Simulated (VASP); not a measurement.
# GaS in VASP: notebook

The runs below take GaS through relaxation of cell and atoms, with PBE+D3(BJ).

Everything below comes from runs of VASP 6.6.1. Logs are shortened: lines on timing, memory, paths and dates and some standing lists are left out, and cuts for length are marked.

## 1. The structure

The cell holds a slab with vacuum, 8 atoms: a = 3.585 Å, b = 3.585 Å, c = 30.400 Å, α = 90.00°, β = 90.00°, γ = 120.00°.

## 2. Relaxation of cell and atoms, PBE+D3(BJ)

Contents of INCAR:

```
SYSTEM = GaS
ALGO = Normal ; EDIFF = 1E-6
EDIFFG = -0.01 ; ENCUT = 600
GGA = PE ; IBRION = 2
ISIF = 3 ; ISMEAR = 0
IVDW = 12 ; KPAR = 4
LASPH = .TRUE. ; LATTICE_CONSTRAINTS = .TRUE. .TRUE. .FALSE.
LCHARG = .FALSE. ; LREAL = .FALSE.
LWAVE = .FALSE. ; NELM = 80
NSW = 90 ; PREC = Accurate
SIGMA = 0.03
```

Contents of KPOINTS:

```
k-points
0
G
  12 12 1
  0 0 0
```

Contents of POSCAR:

```
GaS
1.0
    3.5850000000      0.0000000000      0.0000000000
   -1.7925000000      3.1047010700      0.0000000000
    0.0000000000      0.0000000000     30.4000000000
S Ga
4 4
Direct
    0.3333333300      0.6666666700      0.2960526300
    0.3333333300      0.6666666700      0.4490131600
    0.6666666700      0.3333333300      0.5509868400
    0.6666666700      0.3333333300      0.7039473700
    0.6666666700      0.3333333300      0.3317434200
    0.6666666700      0.3333333300      0.4133223700
    0.3333333300      0.6666666700      0.5866776300
    0.3333333300      0.6666666700      0.6682565800
```

Potentials or basis: VASP PAW PBE potentials, release 64 (S, Ga_d).

Launch:

```sh
> cat potpaw_PBE.64/S/POTCAR potpaw_PBE.64/Ga_d/POTCAR > POTCAR
> mpirun -np 4 vasp_std > vasp.out
```

OUTCAR:

```text
SYSTEM = GaS
   EDIFF = 1E-6
   EDIFFG = -0.01
   ENCUT = 600
   GGA = PE
   IBRION = 2
   ISIF = 3
   ISMEAR = 0
   IVDW = 12
   LASPH = .TRUE.
   LREAL = .FALSE.
   NELM = 80
   NSW = 90
   PREC = Accurate
 IVDW          = 12

 ion  position               nearest neighbor table
   1  0.333  0.667  0.296-   5 2.34   5 2.34   5 2.34
   2  0.333  0.667  0.449-   6 2.34   6 2.34   6 2.34
   3  0.667  0.333  0.551-   7 2.34   7 2.34   7 2.34
   4  0.667  0.333  0.704-   8 2.34   8 2.34   8 2.34
   5  0.667  0.333  0.332-   1 2.34   1 2.34   1 2.34   6 2.48
   6  0.667  0.333  0.413-   2 2.34   2 2.34   2 2.34   5 2.48
   7  0.333  0.667  0.587-   3 2.34   3 2.34   3 2.34   8 2.48
   8  0.333  0.667  0.668-   4 2.34   4 2.34   4 2.34   7 2.48

  LATTYP: Found a hexagonal cell.
 ALAT       =     3.5850000000
 C/A-ratio  =     8.4797768480

  Lattice vectors:

 A1 = (   3.5850000000,   0.0000000000,   0.0000000000)
 A2 = (  -1.7925000000,   3.1047010700,   0.0000000000)
 A3 = (   0.0000000000,   0.0000000000,  30.4000000000)

Analysis of symmetry for initial positions (statically):
=====================================================================
 Subroutine PRICEL returns:
 Original cell was already a primitive cell.

 Routine SETGRP: Setting up the symmetry group for a
 hexagonal supercell.

 Subroutine GETGRP returns: Found 12 space group operations
 (whereof 12 operations were pure point group operations)
 out of a pool of 24 trial point group operations.

The static configuration has the point symmetry D_3d.

Analysis of symmetry for dynamics (positions and initial velocities):
=====================================================================
 Subroutine PRICEL returns:
 Original cell was already a primitive cell.

 Routine SETGRP: Setting up the symmetry group for a
 hexagonal supercell.

 Subroutine GETGRP returns: Found 12 space group operations
 (whereof 12 operations were pure point group operations)
 out of a pool of 24 trial point group operations.

The dynamic configuration has the point symmetry D_3d.

 Subroutine INISYM returns: Found 12 space group operations
 (whereof 12 operations are pure point group operations),
 and found     1 'primitive' translations

----------------------------------------------------------------------------------------

                                     Primitive cell

  volume of cell :     338.3627

  direct lattice vectors                    reciprocal lattice vectors
     3.585000000  0.000000000  0.000000000     0.278940028  0.161046100  0.000000000
    -1.792500000  3.104701070  0.000000000     0.000000000  0.322092201  0.000000000
     0.000000000  0.000000000 30.400000000     0.000000000  0.000000000  0.032894737

  length of vectors
     3.585000000  3.584999998 30.400000000     0.322092200  0.322092201  0.032894737

  position of ions in fractional coordinates (direct lattice)
     0.333333330  0.666666670  0.296052630
     0.333333330  0.666666670  0.449013160
     0.666666670  0.333333330  0.550986840
     0.666666670  0.333333330  0.703947370
     0.666666670  0.333333330  0.331743420
     0.666666670  0.333333330  0.413322370
     0.333333330  0.666666670  0.586677630
     0.333333330  0.666666670  0.668256580

  ion indices of the primitive-cell ions
   primitive index   ion index
                 1           1
                 2           2
                 3           3
                 4           4
                 5           5
                 6           6
                 7           7
                 8           8

----------------------------------------------------------------------------------------

 KPOINTS: k-points

Automatic generation of k-mesh.
 Grid dimensions read from file:
 generate k-points for:   12   12    1

 Generating k-lattice:

  Cartesian coordinates                     Fractional coordinates (reciprocal lattice)
     0.023245002  0.013420508  0.000000000     0.083333333  0.000000000  0.000000000
     0.000000000  0.026841017  0.000000000     0.000000000  0.083333333  0.000000000
     0.000000000  0.000000000  0.032894737     0.000000000  0.000000000  1.000000000

  Length of vectors
     0.026841017  0.026841017  0.032894737

  Shift w.r.t. Gamma in fractional coordinates (k-lattice)
     0.000000000  0.000000000  0.000000000

 Subroutine IBZKPT returns following result:
 ===========================================

 Found     19 irreducible k-points:

 Following reciprocal coordinates:
            Coordinates               Weight
  0.000000  0.000000  0.000000      1.000000
  0.083333  0.000000  0.000000      6.000000
  0.166667  0.000000  0.000000      6.000000
  0.250000 -0.000000  0.000000      6.000000
  0.333333  0.000000  0.000000      6.000000
  0.416667  0.000000  0.000000      6.000000
[... 11 lines left out ...]
  0.333333  0.250000  0.000000     12.000000
  0.333333  0.333333  0.000000      2.000000
   k-points           NKPTS =     19   k-points in BZ     NKDIM =     19   number of bands    NBANDS=     45
   number of dos      NEDOS =    301   number of ions     NIONS =      8
   total plane-waves  NPLWV = 225000
   dimension x,y,z NGX =    30 NGY =   30 NGZ =  250
   dimension x,y,z NGXF=    60 NGYF=   60 NGZF=  500
   ions per type =               4   4
   NGX,Y,Z   is equivalent  to a cutoff of  13.91, 13.91, 13.67 a.u.
   NGXF,Y,Z  is equivalent  to a cutoff of  27.82, 27.82, 27.34 a.u.
 SYSTEM =  GaS
   PREC   = accura    normal or accurate (medium, high low for compatibility)
   ISTART =      0    job   : 0-new  1-cont  2-samecut
   ICHARG =      2    charge: 1-file 2-atom 10-const
   ISPIN  =      1    spin polarized calculation?
   LNONCOLLINEAR =      F non collinear calculations
   LSORBIT =      F    spin-orbit coupling
   LASPH  =      T    aspherical Exc in radial PAW
   ENCUT  =  600.0 eV  44.10 Ry    6.64 a.u.   7.16  7.16 60.72*2*pi/ulx,y,z
   NELM   =     80;   NELMIN=  2; NELMDL= -5     # of ELM steps
   EDIFF  = 0.1E-05   stopping-criterion for ELM
   LREAL  =      F    real-space projection
   EDIFFG = -.1E-01   stopping-criterion for IOM
   NSW    =     90    number of steps for IOM
   IBRION =      2    ionic relax: 0-MD 1-quasi-New 2-CG
   NFREE  =      1    steps in history (QN), initial steepest desc. (CG)
   ISIF   =      3    stress and relaxation
   ISYM   =      2    0-nonsym 1-usesym 2-fastsym
   POTIM  = 0.5000    time-step for ionic-motion
   TEBEG  =    0.0;   TEEND  =   0.0 temperature during run
   PSTRESS=    0.0 pullay stress
   NELECT =      76.0000    total number of electrons
   NUPDOWN=      -1.0000    fix difference up-down
   EMIN   =  10.00;   EMAX   =-10.00  energy-range for DOS
   EFERMI =   0.00;   METHOD = LEGACY
   ISMEAR =     0;   SIGMA  =   0.03  broadening in eV -4-tet -1-fermi 0-gaus
   EFERMI_NEDOS =   21; number of points for ismear=-14 and -15
   IALGO  =     38    algorithm
   IMIX   =      4    mixing-type and parameters
     AMIX     =   0.40;   BMIX     =  1.00
     AMIX_MAG =   1.60;   BMIX_MAG =  1.00
  volume/ion in A,a.u.               =      42.30       285.42
  Fermi-wavevector in a.u.,A,eV,Ry     =   0.995142  1.880546 13.473961  0.990308
  Thomas-Fermi vector in A             =   2.127142
   LORBIT       =      0    0 simple, 1 ext, 2 COOP (PROOUT), +10 PAW based schemes
   GGA     = PE    functional components
   LHFCALC =     F    Hartree Fock is set to
   AEXX    =    0.0000 exact exchange contribution
   IVDW    =    12    specifies the selected vdW correction
   LEPSILON=     F    determine dielectric tensor
   LRPA    =     F    only Hartree local field effects (RPA)
 conjugate gradient relaxation of ions
 non-spin polarized calculation
 Gauss-broadening in eV      SIGMA  =   0.03
  energy-cutoff  :      600.00
  volume of cell :      338.36
 maximum number of plane-waves:     11361
 NGX is ok and might be reduce to    30
   NGX = 15   NGY = 15   NGZ =121

--------------------------------------- Ionic step        1  -------------------------------------------

 number of electron      75.9999993 magnetization

 Free energy of the ion-electron system (eV)
  ---------------------------------------------------
  ext. energy  EPLUGINS =         0.00000000
  ---------------------------------------------------
  free energy    TOTEN  =       -33.25270093 eV

  energy without entropy =      -33.25270093  energy(sigma->0) =      -33.25270093

------------------------ aborting loop because EDIFF is reached ----------------------------------------

 Edisp (eV)   -1.92612

 E8    (eV) :    -0.8233

  FORCE on cell =-STRESS in cart. coord.  units (eV):
  Direction    XX          YY          ZZ          XY          YZ          ZX
  --------------------------------------------------------------------------------------
  -------------------------------------------------------------------------------------
  Total       0.46070     0.46070    -0.64369    -0.00000     0.00000     0.00000
  in kB       2.18145     2.18145    -3.04794    -0.00000     0.00000     0.00000
  external pressure =        0.44 kB  Pullay stress =        0.00 kB
[... 115 lines left out ...]
  FREE ENERGIE OF THE ION-ELECTRON SYSTEM (eV)
  ---------------------------------------------------
  free  energy   TOTEN  =       -35.1846823778 eV

  energy  without entropy=      -35.1846823778  energy(sigma->0) =      -35.18468238

[... ionic steps 4 to 11 ...]

--------------------------------------- Ionic step       12  -------------------------------------------

 number of electron      75.9999991 magnetization

------------------------ aborting loop because EDIFF is reached ----------------------------------------

 Edisp (eV)   -1.92517

 E8    (eV) :    -0.8232
[... 81 lines left out ...]
  energy  without entropy=      -35.1863518571  energy(sigma->0) =      -35.18635186

--------------------------------------- Ionic step       14  -------------------------------------------

 number of electron      75.9999990 magnetization

 Free energy of the ion-electron system (eV)
  ---------------------------------------------------
  ext. energy  EPLUGINS =         0.00000000
  ---------------------------------------------------
  free energy    TOTEN  =       -33.26185746 eV

  energy without entropy =      -33.26185746  energy(sigma->0) =      -33.26185746

 E-fermi :  -0.9515     XC(G=0):  -5.1391

 val. band max:       -1.1225935985   @ k =   0.0833   0.0000   0.0000
 cond. band min:       0.9879961006   @ k =   0.5000  -0.0000   0.0000
 fundamental gap:      2.1105896991
 Fermi energy:        -0.9515348860

 k-point     1 :       0.0000    0.0000    0.0000
  band No.  band energies     occupation
      1     -15.6745      2.00000
      2     -15.6728      2.00000
      3     -15.5483      2.00000
      4     -15.5483      2.00000
      5     -15.5482      2.00000
      6     -15.5482      2.00000
[... 940 lines left out ...]
  FREE ENERGIE OF THE ION-ELECTRON SYSTEM (eV)
  ---------------------------------------------------
  free  energy   TOTEN  =       -35.1863878655 eV

  energy  without entropy=      -35.1863878655  energy(sigma->0) =      -35.18638787

 reached required accuracy - stopping structural energy minimisation
```

Run time: 10 min. Hardware: 4 MPI ranks of Intel Xeon 6975P-C (Granite Rapids), shared host; peak memory 0.73 GiB.

What came out:

- Free energy: -35.1864 eV
- Relaxed volume: 42.38 Å³/atom
- Relaxed cell: a = 3.589 Å, b = 3.589 Å, c = 30.400 Å, α = 90.00°, β = 90.00°, γ = 120.00°
- Space group after relaxing (to 0.05 Å): P-3m1 (No. 164)
- Energy gained by relaxing: 0.9 meV/atom
- Ionic steps: 14
- Largest force after relaxing: 0.009 eV/Å
- Band gap on the k mesh: 2.11 eV, indirect (least direct gap 2.24 eV)
- Dispersion energy per atom: -0.241 eV

Forces in eV/Å, atoms in the order of the input:
```
S    0.000  0.000  0.006
S    0.000  0.000 -0.009
S    0.000  0.000  0.009
S    0.000  0.000 -0.006
Ga   0.000  0.000  0.008
Ga   0.000  0.000 -0.004
Ga   0.000  0.000  0.004
Ga   0.000  0.000 -0.008
```

The path:
```tsv
step	energy change (eV)	largest force (eV/Å)	pressure (GPa)	volume (Å³)
1	0.0000	0.2841	0.04	338.36
2	-0.0045	0.1100	-0.27	340.25
3	-0.0059	0.0565	-0.22	339.63
4	-0.0069	0.0405	-0.07	338.60
5	-0.0069	0.0410	0.00	338.02
6	-0.0070	0.0409	-0.06	338.34
7	-0.0070	0.0412	-0.01	338.22
8	-0.0070	0.0406	-0.05	338.30
9	-0.0072	0.0222	-0.02	338.35
10	-0.0074	0.0242	0.02	338.40
11	-0.0075	0.0154	-0.01	338.68
12	-0.0076	0.0109	-0.03	338.94
13	-0.0075	0.0099	-0.07	339.44
14	-0.0076	0.0092	-0.02	339.06
```

Final structure:
```
S Ga
1.0
     3.58867    0.00000    0.00000
    -1.79434    3.10788    0.00000
     0.00000    0.00000   30.40000
S Ga
4 4
Direct
  0.33333 0.66667 0.29621
  0.33333 0.66667 0.44878
  0.66667 0.33333 0.55122
  0.66667 0.33333 0.70379
  0.66667 0.33333 0.33223
  0.66667 0.33333 0.41288
  0.33333 0.66667 0.58712
  0.33333 0.66667 0.66777
```

## 3. Relaxation of cell and atoms, PBE+D3(BJ)

This run uses another cell than the first one, of 42.38 Å³/atom, 1.002 times its volume.

Changes to INCAR since step 2:

```diff
@@ -1,4 +1,4 @@
 SYSTEM = GaS
-ALGO = Normal ; EDIFF = 1E-6
-EDIFFG = -0.01 ; ENCUT = 600
+ALGO = Normal ; EDIFF = 1E-7
+EDIFFG = -0.005 ; ENCUT = 600
 GGA = PE ; IBRION = 2
```

KPOINTS is that of step 2.

Contents of POSCAR:

```
GaS                                     
1.0
    3.5886706749      0.0000000000      0.0000000000
   -1.7943353374      3.1078799677      0.0000000000
    0.0000000000      0.0000000000     30.4000000000
  S               Ga            
     4     4
Direct
     0.3333333300000021    0.6666666699999979    0.2962094272372830
     0.3333333300000021    0.6666666699999979    0.4487843735923544
     0.6666666699999979    0.3333333300000021    0.5512156264076454
     0.6666666699999979    0.3333333300000021    0.7037905727627169
     0.6666666699999979    0.3333333300000021    0.3322302368366791
     0.6666666699999979    0.3333333300000021    0.4128786615754565
     0.3333333300000021    0.6666666699999979    0.5871213384245434
     0.3333333300000021    0.6666666699999979    0.6677697631633207
```

Potentials or basis: VASP PAW PBE potentials, release 64 (S, Ga_d).

Launch:

```sh
> cat potpaw_PBE.64/S/POTCAR potpaw_PBE.64/Ga_d/POTCAR > POTCAR
> mpirun -np 4 vasp_std > vasp.out
```

Wall time 4.1 min (4 MPI ranks of Intel Xeon 6975P-C (Granite Rapids), shared host); peak memory 0.73 GiB.

It converged, with:

```yaml
Free_energy: -35.1865 eV
Relaxed_volume: 42.36 Å³/atom
Relaxed_cell: a = 3.588 Å, b = 3.588 Å, c = 30.400 Å, α = 90.00°, β = 90.00°, γ = 120.00°
Space_group_after_relaxing_to_0.05_Å: P-3m1 (No. 164)
Energy_gained_by_relaxing: 0.0 meV/atom
Ionic_steps: 4
Largest_force_after_relaxing: 0.005 eV/Å
Band_gap_on_the_k_mesh: 2.11 eV, indirect (least direct gap 2.24 eV)
Dispersion_energy_per_atom: -0.241 eV
```

Forces on the atoms (eV/Å):
```
S    0.000  0.000  0.003
S    0.000  0.000 -0.002
S    0.000  0.000  0.002
S    0.000  0.000 -0.003
Ga   0.000  0.000  0.005
Ga   0.000  0.000 -0.005
Ga   0.000  0.000  0.005
Ga   0.000  0.000 -0.005
```

Final structure:
```
S Ga
1.0
     3.58777    0.00000    0.00000
    -1.79389    3.10710    0.00000
     0.00000    0.00000   30.40000
S Ga
4 4
Direct
  0.33333 0.66667 0.29622
  0.33333 0.66667 0.44877
  0.66667 0.33333 0.55123
  0.66667 0.33333 0.70378
  0.66667 0.33333 0.33225
  0.66667 0.33333 0.41287
  0.33333 0.66667 0.58713
  0.33333 0.66667 0.66775
```

Levels at points of the mesh, in eV from the valence-band top:
| k point | band 34 | band 35 | band 36 | band 37 | band 38 | band 39 | band 40 | band 41 | band 42 | band 43 |
| --- | --- | --- | --- | --- | --- | --- | --- | --- | --- | --- |
| (0.00, 0.00, 0.00) | -1.04 | -1.00 | -1.00 | -0.72 | -0.03 | 2.22 | 2.59 | 3.32 | 3.43 | 5.08 |
| (0.50, 0.00, 0.00) | -2.24 | -2.17 | -2.05 | -1.65 | -1.39 | 2.11 | 2.26 | 2.40 | 2.65 | 4.31 |
